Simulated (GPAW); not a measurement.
A run of GPAW 26.7.0 is set up as follows.

File run.py:

```python
from ase import Atoms
from ase.eos import EquationOfState
from ase.io import Trajectory
from ase.units import GPa
from ase.parallel import parprint
from gpaw import GPAW, PW

atoms = Atoms(['C', 'C', 'C', 'C'],
              cell=[[2.456227506, 0.0, 0.0],
                    [-1.228113753, 2.1271554177, 0.0],
                    [0.0, 0.0, 24.1339601687]],
              scaled_positions=[[0.6666666667, 0.3333333333, 0.57047544],
                                [0.3333333333, 0.6666666667, 0.42952456],
                                [0.0, 0.0, 0.42953123],
                                [0.0, 0.0, 0.57046877]],
              pbc=True)

traj = Trajectory('eos.traj', 'w')
volumes, energies = [], []
for x in [0.94, 0.96, 0.98, 1.0, 1.02, 1.04, 1.06]:
    a = atoms.copy()
    a.set_cell(atoms.cell * x**(1 / 3), scale_atoms=True)
    calc = GPAW(mode=PW(800),
                xc='MGGA_X_R2SCAN+MGGA_C_R2SCAN',
                kpts={'size': (10, 10, 1), 'gamma': True},
                occupations={'name': 'fermi-dirac', 'width': 0.05},
                nbands=18,
                convergence={'density': 1e-05, 'energy': 1e-05},
                maxiter=150,
                txt=f'eos-{x:.2f}.txt')
    a.calc = calc
    energies.append(a.get_potential_energy(force_consistent=True))
    volumes.append(a.get_volume())
    p = -a.get_stress()[:3].mean() / GPa
    calc.write(f'eos-{x:.2f}.gpw')
    traj.write(a)
    parprint(f'{x:.2f} {volumes[-1]:10.4f} A^3 {energies[-1]:14.6f} eV {p:9.3f} GPa', flush=True)

v0, e0, B = EquationOfState(volumes, energies, eos='birchmurnaghan').fit()
parprint(f'V0 = {v0:.4f} A^3, E0 = {e0:.6f} eV, B0 = {B / GPa:.2f} GPa')
```

Potentials or basis: GPAW PAW data sets (gpaw-data 1.2.1), pw.

The run is started by

```console
$ OMP_NUM_THREADS=1 mpirun -n 4 gpaw python run.py
```

**Question.** Estimate the equilibrium volume.

**Answer.** 31.55 Å³/atom (rough: see the caveat).

**Question.** Predict the bulk modulus at fixed shape and positions.

**Answer.** 80 GPa (rough).

Energy against volume, from the lowest point:
```
volume (Å³/atom)  energy (meV/atom)
          29.632              31.86
          30.263              13.93
          30.893               3.54
          31.524               0.00
          32.154               2.86
          32.785              11.43
          33.415              25.31
```

Caveat: the cell was scaled at fixed shape and fractional positions, which overstates the stiffness of a crystal with free parameters, most of all of layers and chains; the PAW data sets were made with another functional, which shifts forces and pressure a little.

Cost: the r2SCAN equation of state behind this (4 atoms in its input) took 3.1 min (wall time) on 4 MPI ranks of Arm Neoverse V2. The host was shared with other jobs, which can slow a run.
